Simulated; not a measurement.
**Calculated electric field gradients for TaNO**

The cell is a structure deposited in the COD, taken as it stands.

```cif
data_TaNO
_symmetry_space_group_name_H-M 'P2_1/c'
_symmetry_Int_Tables_number 14
_cell_length_a 4.9900
_cell_length_b 5.0500
_cell_length_c 5.2000
_cell_angle_alpha 90.000
_cell_angle_beta 99.800
_cell_angle_gamma 90.000
loop_
_atom_site_label
_atom_site_type_symbol
_atom_site_symmetry_multiplicity
_atom_site_Wyckoff_symbol
_atom_site_fract_x
_atom_site_fract_y
_atom_site_fract_z
Ta Ta 4 e 0.2940 0.0460 0.2150
N N 4 e 0.4420 0.7440 0.4810
O O 4 e 0.0630 0.3280 0.3460
```

One atom of each set is listed.

Method: Kohn–Sham DFT, PBE, plane waves and PAW (field gradients read without the response of the frozen cores, which leaves them typically 4 to 6 % off), scalar-relativistic, 420 eV cutoff, Γ-centred 5×5×5 k-points, Fermi–Dirac smearing 0.02 eV.

Conventions: |V_zz| ≥ |V_yy| ≥ |V_xx|, η = (V_xx − V_yy)/V_zz, C_Q = eQV_zz/h. ν_Q = 3|C_Q|/[2I(2I − 1)].

¹⁸¹Ta: I = 7/2, Q = 3170 mb; ¹⁴N: I = 1, Q = 20.44 mb; ¹⁷O: I = 5/2, Q = -25.58 mb. Nuclear quadrupole moments: year-2017 set (Pyykkö).

```json
{"site": "Ta", "atoms": "4", "first shell": "3 O at 2.02–2.16 Å, 4 N at 2.06–2.16 Å", "C_Q (MHz)": "-1006", "η": "0.29", "ν_Q (MHz)": "71.9"}
{"site": "N", "atoms": "4", "first shell": "4 Ta at 2.06–2.16 Å", "C_Q (MHz)": "0.530", "η": "0.29", "ν_Q (MHz)": "0.795"}
{"site": "O", "atoms": "4", "first shell": "3 Ta at 2.02–2.16 Å", "C_Q (MHz)": "1.95", "η": "0.69", "ν_Q (MHz)": "0.293"}
```

At O V_zz stands upright on the plane through its three neighbours (within 11°).

At this cell the principal stresses reach 5 GPa in size with PBE, which can matter for small gradients. The largest force is 1.6 eV/Å, so the atoms aren't at the calculated equilibrium and relaxing them would move these values. Without spin–orbit coupling the gradients at and beside Ta can be off by some per cent, at some sites by more.

Cost: the run behind this (12 atoms in its input) took 24 s of wall time on one thread of Intel Xeon Platinum 8175M (Skylake/Cascade Lake), with a peak memory of 0.58 GiB. Launch command: `dft run input.yaml --threads 1 --pin off --max-ram 3072MiB --backend cpu --events-out ev --progress --plain --runs-dir out`. The host was shared with other jobs. The program was a development build.
